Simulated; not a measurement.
**Spin spirals in CrWN2 (R3m)**

Geometry: a structure from the Materials Project; nothing is relaxed.

Settings: PBE, 12×12×12 k mesh, Fermi–Dirac smearing of 0.03 eV. PAW means the program on its default frozen-core files. Site moments are integrated in spheres about the atoms.

Input of the first run:

```yaml
crystal:
  lattice:
    - [1.4284568561, 0.8247199504, 5.3295469576]
    - [-1.4284568561, 0.8247199504, 5.3295469576]
    - [0.0, -1.6494399008, 5.3295469576]
  atoms:
    - { symbol: Cr, position: [0.167906, 0.167906, 0.167906], spin: 1.4, spin_axis: [1.0, 0.0, 0.0] }
    - { symbol: W, position: [0.001612, 0.001612, 0.001612] }
    - { symbol: "N", position: [0.583049, 0.583049, 0.583049] }
    - { symbol: "N", position: [0.752632, 0.752632, 0.752632] }
magnetization:
  noncollinear: true
  spin_spiral: { q: [0.0, 0.0, 0.0] }
kpoints:
  mp_grid: { grid: [12, 12, 12] }
scf:
  occupations: { method: fermi_dirac, width: 0.03 }
  lower_state_search: "off"
hamiltonian:
  xc: pbe
  pseudopotentials: { kind: paw }
output:
  eigenvalues: false
```

Command: `dft run input.yaml --threads 2 --pin off --max-ram 6144MiB --backend cpu --events-out ev --progress --plain --runs-dir out`

The input for «spiral at 1 of the way from Γ to L» by PAW differs from it in these lines, output keys apart:

```diff
-  spin_spiral: { q: [0.0, 0.0, 0.0] }
+  spin_spiral: { q: [0.0, 0.0, -0.5] }
```

Flat spirals without spin–orbit coupling: moments start in the xy plane and turn about z by q·R from cell to cell, and their directions inside a cell are free. q runs from Γ to L = (0.000, 0.000, -0.500) in reciprocal cell vectors. Energies count from each method's run at q = 0. Each q is a vector of the k mesh, and the mesh is shifted by q/2 where needed, so that both spin components are sampled on the same points as at q = 0. In the program a GGA is taken by the program's default for non-collinear spins.

Question: Where along the line is the energy lowest?

Answer: The lowest point lies at 1.000 of the way, 198.9 meV/cell under q = 0, so the antiferromagnetic state at the zone boundary wins along this line.
```tsv
fraction of Γ–L	|q| (1/Å)	ΔF PAW (meV/cell)	largest moment, PAW (μB)
0.000	0.000	0.0	1.41
0.167	0.214	-16.1	1.78
0.333	0.428	-69.8	1.92
0.500	0.642	-128.7	1.93
0.667	0.857	-170.0	1.97
0.833	1.071	-192.1	2.03
1.000	1.285	-198.9	2.06
```

Question: A further pair of PAW runs: cone of 60 degrees at 0.5 of the way from Γ to L (directions held, energy taken at the target), against the same at q = 0. What is the energy difference?

Answer: -99.3 meV/cell, with a largest moment of 1.91 μB.

The runs typed with the search for lower states off end where their start leads. Spin–orbit coupling is left out although heavy atoms are present. These are results for the start and cell typed. The real compound can order otherwise, in a larger cell, or not at all, since semilocal functionals at zero temperature often overstate magnetism.

Timing: 9 timed runs behind this (inputs of 4 atoms) needed 46 s to 8.3 min of wall time each (median 2.2 min), on 2 threads of Intel Xeon Platinum 8488C (Sapphire Rapids). The hosts were shared with other jobs. The program was a development build.
